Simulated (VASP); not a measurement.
# TiSe2 under changes of volume

One of the cells (22.104 Å³/atom); the others are scaled copies at fixed shape and fractional positions:

```
Se Ti
1.0
     3.55942    0.00000    0.00000
    -1.77971    3.08255    0.00000
     0.00000    0.00000    6.04376
Se Ti
2 1
Direct
  0.66667 0.33333 0.74480
  0.33333 0.66667 0.25520
  0.00000 0.00000 0.00000
```

```yaml
Program: VASP 6.6.1
Functional: PBE
Potentials_or_basis: VASP PAW PBE potentials, release 64 (Se, Ti_sv)
Cutoff: 520 eV
k_mesh: 9 × 9 × 5
Occupations: fermi-dirac, width 0.05 eV
Spin: no spin polarisation
```

```csv
volume (Å³/atom),energy over the lowest point (meV/atom),pressure (GPa),largest force (eV/Å)
20.371,?,?,?
20.804,20.29,5.4,0.522
21.237,8.55,3.4,0.298
22.104,0.00,-0.1,0.105
22.538,2.24,-1.6,0.286
22.971,8.27,-2.9,0.455
```

Question: What does the run at 20.371 Å³/atom give?

Answer: Energy over the lowest point 37.74 meV/atom; pressure 7.6 GPa; largest force 0.764 eV/Å.

Worked out: A Birch-Murnaghan fit of order 3 (a polynomial in V^(-2/3)) to the other rows has its minimum at 22.08 Å³/atom with B0 = V·E''(V) = 79 GPa and B' = 4.2 at fixed shape and positions, which overstates the stiffness. It gives 37.73 meV/atom at 20.371 Å³/atom, against the run's 37.74, and -dE/dV = 7.6 GPa, against 7.6.

Energies are extrapolated to zero smearing.

Caveats: this functional lacks dispersion, which binds the layers, so the pressure and a relaxed spacing across them are unreliable.

Run times: 6 timed runs behind this (PBE equation of state; inputs of 3 atoms) needed 56 to 71 s of wall time each (median 59 s), on one MPI rank of Intel Xeon Platinum 8488C (Sapphire Rapids). Launch command: `mpirun -np 1 vasp_std > vasp.out`. The hosts were shared, so the times are rough.
